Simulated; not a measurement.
Here is a calculation.

Contents of input.yaml:

```yaml
crystal:
  lattice:
    - [3.188725, 0.0, 0.0]
    - [0.0, 3.188725, 0.0]
    - [0.0, 0.0, 3.309863]
  atoms:
    - { symbol: Au, position: [0.0, 0.0, 0.0] }
    - { symbol: Mn, position: [0.5, 0.5, 0.5], spin: 2.0 }
hamiltonian:
  xc: pbesol
  pseudopotentials: { kind: paw }
magnetization:
  spin_polarized: true
  initial_magnetization: 2.0
  spin_locking: { lock_magnetization: hard }
kpoints:
  mp_grid: { grid: [7, 7, 7] }
scf:
  occupations: { method: fermi_dirac, width: 0.05 }
  lower_state_search: "off"
output:
  forces: true
  stress: true
  eigenvalues: true
  write_density: true
  write_potential: true
  elf: true
  volumetric_format: npy
```

Potentials or basis: built-in PAW.

The run is started by

```console
$ dft run input.yaml --threads 2 --pin off --max-ram 5632MiB --backend cpu --events-out ev --progress --plain --runs-dir out
```

Problem. Estimate the pressure.

Solution. -20.7 GPa.

Stress tensor (GPa, compression positive):
```
-22.19   0.00   0.00
  0.00 -22.19   0.00
  0.00   0.00 -17.79
```

Caveat: the total moment is fixed, so each spin has its own Fermi level; the PAW data sets come from PBE, with cores solved anew for the run's functional, which leaves a small shift of forces and pressure; the thresholds are loose for stress. Spin-orbit coupling is left out, which matters for the levels of Au.

The PBEsol single point behind this (2 atoms in its input) took 4.6 s of wall time on 2 threads of Arm Neoverse V1, with a peak memory of 0.33 GiB. The host was shared, so the time is rough. The program was a development build.
